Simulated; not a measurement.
Take a crystal in which Be has been replaced by Mg on all its sites, with the cell rescaled by a rough guess (in some cases also distorted within its space group) and nothing relaxed:

```
Li Mg
1.0
     3.25382    0.00000    0.00000
     0.00000    3.25382    0.00000
     0.00000    0.00000    3.25382
Li Mg
1 1
Cartesian
  0.0000 0.0000 0.0000
  1.6269 1.6269 1.6269
```

All numbers below come from an electronic-structure code, DFT PBE, scalar-relativistic, plane waves, PAW.

Plane waves to 420 eV, a k mesh through Γ of 14×14×14 on the computed 2-atom cell and Gaussian smearing (0.10 eV); no spin polarisation.

Question: Will this cell want to expand or contract, and how hard?

Answer: The pressure is 5.6 GPa (positive in compression), so the cell would expand.

Question: Is it a metal on this mesh?

Answer: Yes, a band crosses the Fermi level.

Question: What is its energy against the elements in their standard states?

Answer: -0.019 eV/atom at this unrelaxed geometry, with the elements in the same functional.

Cost: 3 timed runs behind this needed 3.3 to 5.3 s of wall time each, on one thread (processor not recorded). For example: PBE single point, 4.8 s. The program was a development build.
